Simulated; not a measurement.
**Field gradients of CaB2H8 from run to run**

Cell of run 1: a Materials Project structure (computed, not necessarily an observed phase), atoms as given.

Space group P-4 (No. 81); a = 6.9926, c = 4.3505 Å.

```
site  Wyckoff  site symmetry       x       y       z
  Ca       2g            2..  0.5000  0.0000  0.2471
   B       4h              1  0.2001  0.3149  0.2528
  H7       4h              1  0.3745  0.3024  0.2400
 H11       4h              1  0.1380  0.2383  0.4851
 H15       4h              1  0.1708  0.4884  0.2546
 H19       4h              1  0.1251  0.2376  0.0311
```

One atom of each set is listed.

All runs are DFT with the program (plane waves and PAW, scalar-relativistic unless spin–orbit coupling is named, Γ-centred meshes, Fermi–Dirac smearing where given) in this cell.

Run 1: PBE, atoms as given; 420 eV, 4×4×7 k-points, smearing 0.02 eV.
Run 2: r2SCAN, atoms as given; 500 eV, 4×4×7 k-points, smearing 0.02 eV.
Run 3: PBE, gradients read without the response of the cores, atoms as given; 420 eV, 4×4×7 k-points, smearing 0.02 eV.

**Question.** What does each run give, and what moves the gradients most?

**Answer.** 

| run | Ca V_zz (η) | B V_zz (η) | H15 V_zz (η) |
| --- | --- | --- | --- |
| 1 | 1.28 (0.04) | 0.21 (0.30) | 1.67 (0.15) |
| 2 | 1.33 (0.07) | 0.20 (0.21) | 1.67 (0.16) |
| 3 | 1.27 (0.07) | 0.22 (0.29) | 1.67 (0.15) |

V_zz in 10²¹ V/m²; 3 of the 6 sets of like atoms are followed. Against run 1, the gradient tensors on these sites move by at most 0.05 in run 2 (Ca), 0.02 in run 3 (Ca). Taken one at a time, the functional (r2SCAN with its higher cutoff) moves the tensors on these sites by up to 0.05 (largest principal value of the change, on Ca), the response of the cores by 0.02 (Ca).

The lattice is static: at room temperature BH₄ may turn and average the couplings of its hydrogen.

Timing: 3 timed runs behind this (inputs of 22 atoms) took 25 to 52 s of wall time each, on one thread of Arm Neoverse V1 or Arm Neoverse V2. Launch command: `dft run input.yaml --threads 1 --pin off --max-ram 2560MiB --backend cpu --events-out ev --progress --plain --runs-dir out`. The hosts were shared, and the program was a development build.
